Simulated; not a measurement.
Run on EuSe (Fm-3m) — total moment held at 1.4 μB

All numbers below come from an electronic-structure code, DFT, LDA, all-electron LAPW, scalar-relativistic.

Command: `dft run input.yaml --threads 1 --pin off --max-ram 3072MiB --backend cpu --events-out ev --progress --plain --runs-dir out`

```yaml
crystal:
  lattice:
    - [0.0, 3.0955, 3.0955]
    - [3.0955, 0.0, 3.0955]
    - [3.0955, 3.0955, 0.0]
  atoms:
    - { symbol: Eu, position: [0.0, 0.0, 0.0], spin: 1.4 }
    - { symbol: Se, position: [0.5, 0.5, 0.5] }
magnetization:
  spin_polarized: true
  initial_magnetization: 1.4
  spin_locking: { lock_magnetization: hard }
kpoints:
  mp_grid: { grid: [11, 11, 11] }
scf:
  occupations: { method: fermi_dirac, width: 0.05 }
hamiltonian:
  xc: lda
  pseudopotentials: { kind: all_electron, lapw: { basis_error: 0.001 } }
output:
  forces: true
  stress: true
  eigenvalues: false
```

The program prints:

```
Warning: where an SCF of this run starts from atoms to list the orders of its open shells, Eu (site 0, from 0) starts with 7.00 μB on its 4f shell, in the place of the 1.40 μB that the deck gives it: an open f shell starts with all that it can hold by Hund's first rule. To start from spheres of the given moment, type scf.initial_density.shell_occupations: []
settings of this run that can trade accuracy for cost: output.eigenvalues: false. Do not mix this run's numbers with those of runs without the same settings; the input reference describes each key
LAPW: plane waves up to 7.518 Å⁻¹, error target 1.0e-3 eV per atom; small_component_spin mean_spin; Se in spheres of 1.374 Å, 24 of its electrons in bands, Dirac shells []; Eu in spheres of 1.722 Å, 33 of its electrons in bands, Dirac shells [] (how accurate: hamiltonian.pseudopotentials.lapw.basis_error, Limitations)
Engine: dft
Pseudopotentials: kind: all_electron
Pseudopotential: Eu, LAPW, valence charge 33, lapw/all_electron/scalar/gaussian/Eu, Koelling and Harmon's equation, gaussian nucleus
Pseudopotential: Se, LAPW, valence charge 24, lapw/all_electron/scalar/gaussian/Se, Koelling and Harmon's equation, gaussian nucleus
Functional definition: SPW92
  exchange = slater_x
  correlation = pw_c
Crystal: 2 atoms, lattice volume = 59.323 Å³
Basis set: ecut = 215.35956895356006 eV, 411 PW (Γ), exchange–correlation at level 2
Bands: 36, of which v1, the nominal top of the filled ones, is band 29 counted from 1 (28 counted from 0)
Symmetry: 48 space group operations
Space group: Fm-3m (ITA 225), of the structure as read, at distance tolerance 3.9e-5 Å
Magnetic group: BNS 225.116 (UNI 1618), of the structure as read, at distance tolerance 3.9e-5 Å
k-points: 56 of 1331
Non-local potential: Eu, projectors of the file, none
Non-local potential: Se, projectors of the file, none
Initial density: superposition of atomic densities (chi_scale 0.1, normalization cell)
Starting moments: Σ|m| = 1.4 μB on 1 of 2 sites
Initial wavefunctions: plane waves of lowest kinetic energy (no species holds an atomic orbital)
Functional: x = slater, c = lda
iter 1 solved again at ethr=7.69e-4 eV; its pass at ethr=1.00e-1 eV (dr2=4.38e-1 eV) is discarded
SCF iter   1: F=—  HF=-360911.538508 eV  |F-HF|=—  |Δ(HF+E_count)|=         —  Δρ=7.75e-2 (↑7.75e-2 ↓7.07e-2)  dr2=4.39e-1  dr2_m=2.95e0  M=1.400 μB ∫|m|=2.948 μB  β_m=0.30  ethr=7.69e-4  ⟨swp⟩=2.0  Hψ=24778  notcnv=0
[...]
the basis was enlarged: its passes take 2.9 MiB over the memory plan, 2 of 2 planned eigensolver slots
[...]
SCF 1 converged in 27 iterations: F = -360909.051657 eV  dr2 = 3.46e-9
Symmetry: 16 space group operations
k-points: 126 of 1331
[...]
Stability checked in part: among states of this total moment the SCF's own minimisation did not find this state unstable. No probe was made; neither looks for a lower state of another moment (fixed_total_moment; see scf.lower_state_search)
Magnetization: 1.4000 μB (29.2000 up, 27.8000 down)
Absolute magnetization: 2.9713 μB (∫|ρ↑−ρ↓|)
Spin contamination: 2.5821 ħ² per cell (⟨S²⟩ above its minimum at these occupations)
Per-site moments (μB) at R_I (Å): [(1.4581826067405323, 1.721519214687292), (-0.0170413279618451, 1.3739807391861636)]
Free energy (F): -360909.269060 eV
Harris-Foulkes:  -360909.269060 eV  (|F-HF|=8.15e-10)
Internal energy: -360909.217824 eV  (E = F + TS)
E sigma→0 (E₀):  -360909.243442 eV
Entropy (-TS):   -0.051235 eV (-25.618 meV/atom)
Fermi energy:    12.026102 (↑ 11.831085, ↓ 12.221119) eV
--- Per-component energies (eV) ---
  E_band       = -4200.196399
  E_kinetic    = 387154.872335
  E_xc         = -8720.343557
  E_electrostatic = -739343.746602  (all electrons and nuclei)
  E_smearing   = -0.051235  (= −TS)
  E_closure    = 0.000000  (closes the sum)
  E_atoms      = -360896.014090  (free atoms, spherical and without spin; not in F)
  Σ components = -360909.269060   (vs F -360909.269060, Δ=0.00e0)
  Basis errors (estimates in eV, not in F): energy 1.8e-4 per atom: plane waves 1.6e-4 (9.0e-5 summed), levels above the bands 1.1e-15, relativity 1.5e-9, radial functions 2.3e-5, core shells 2.4e-8; eigenvalues (radial functions only) 1.3e-6; not estimated: angular momenta, meshes, grids; target (lapw.basis_error) 1.0e-3; muffin-tin radii Se 1.374 Å, Eu 1.722 Å
--- Forces (eV/Å), atoms counted from 1 ---
  atom   1  Eu     0.00000000     0.00000000     0.00000000
  atom   2  Se     0.00000000    -0.00000000    -0.00000000
  max |Σ_I F_I| component: 7.40e-31 eV/Å
--- Stress (GPa, compression-positive) ---
       -8.388365       0.000000       0.000000
        0.000000      -8.628669       0.000000
        0.000000       0.000000      -8.628669
  P = ⅓ Tr σ = -8.5486 GPa (-85.486 kbar)
settings of this run that can trade accuracy for cost: output.eigenvalues: false. Do not mix this run's numbers with those of runs without the same settings; the input reference describes each key
```

Site moments (μB): Eu1 1.46, Se2 -0.02. Cell moment 1.40 μB.

The magnetic group in the log treats spin as a scalar label, without spin–orbit coupling.

Without U a semilocal functional puts the f levels too near the Fermi level, which can change moments and the order of magnetic states; site and cell moments are spin moments. Spin–orbit coupling is left out although heavy atoms are present. With open f shells a run can end in a state that isn't the lowest. None of this fixes the real material's magnetic order: only patterns that fit the cell were computed, at zero temperature, with a functional that can overstate moments.

It took 15 min on 1 thread of Arm Neoverse V2, with other jobs on the host, peak memory 2 GiB.
